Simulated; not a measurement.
# Relaxing AlBW

Computed with DFT PBE, scalar-relativistic, plane waves, PAW. Cutoff 420 eV, Γ-centred k mesh, Gaussian smearing, no spin polarisation in the final step.

The start is a database structure of AlBW, space group Cmcm (No. 63).

```
CELL_PARAMETERS angstrom
1.60080 -6.95295 0.00000
1.60080 6.95295 0.00000
0.00000 0.00000 3.10200
ATOMIC_POSITIONS crystal
Al 0.69942 0.30058 0.25000
Al 0.30058 0.69942 0.75000
B 0.53550 0.46450 0.25000
B 0.46450 0.53550 0.75000
W 0.08998 0.91002 0.75000
W 0.91002 0.08998 0.25000
```

Steps on the 6×6×6 mesh (6 atoms). 4 of 5 steps are shown, and the free energy counts from the last. Trial steps that were taken back and renewals of the plane-wave basis can be among the rows.

```tsv
step	ΔF (meV/atom)	V (Å³/atom)	P (GPa)	largest force component (eV/Å)
1	4.1	11.51	4.66	0.262
2	0.9	11.80	-1.67	0.134
3	0.3	11.73	-0.25	0.097
5	0.0	11.72	0.09	0.010
```

A final relaxation ran on a 12×12×12 mesh. The relaxed crystal, Cmcm (No. 63):

Space group Cmcm (No. 63). a = 3.220 Å, b = 13.995 Å, c = 3.122 Å, α = 90.00°, β = 90.00°, γ = 90.00°
| atom | site | symmetry | x | y | z |
| --- | --- | --- | --- | --- | --- |
| Al | 4c | m2m | 0.0000 | 0.3001 | 0.7500 |
| B | 4c | m2m | 0.0000 | 0.4659 | 0.7500 |
| W | 4c | m2m | 0.5000 | 0.4099 | 0.2500 |

```
Volume per atom          : 11.72 Å³
Density                  : 10.46 g/cm³
Energy over the elements : -0.30 eV/atom
Gap on the 12×12×12 mesh : 0 eV (a metal)
```

Formation energies are uncorrected and refer to the elements' standard structures at the same level.

The final run used a 12×12×12 mesh on its 6-atom cell and 0.10 eV smearing. The k mesh leaves about 4 meV/atom of noise in metals. Spin–orbit coupling is left out.

A structure relaxed within its symmetry needn't be a true minimum.

Cost: 3 runs of about 3.1 core-minutes in all, on Arm Neoverse V1 (shared hosts).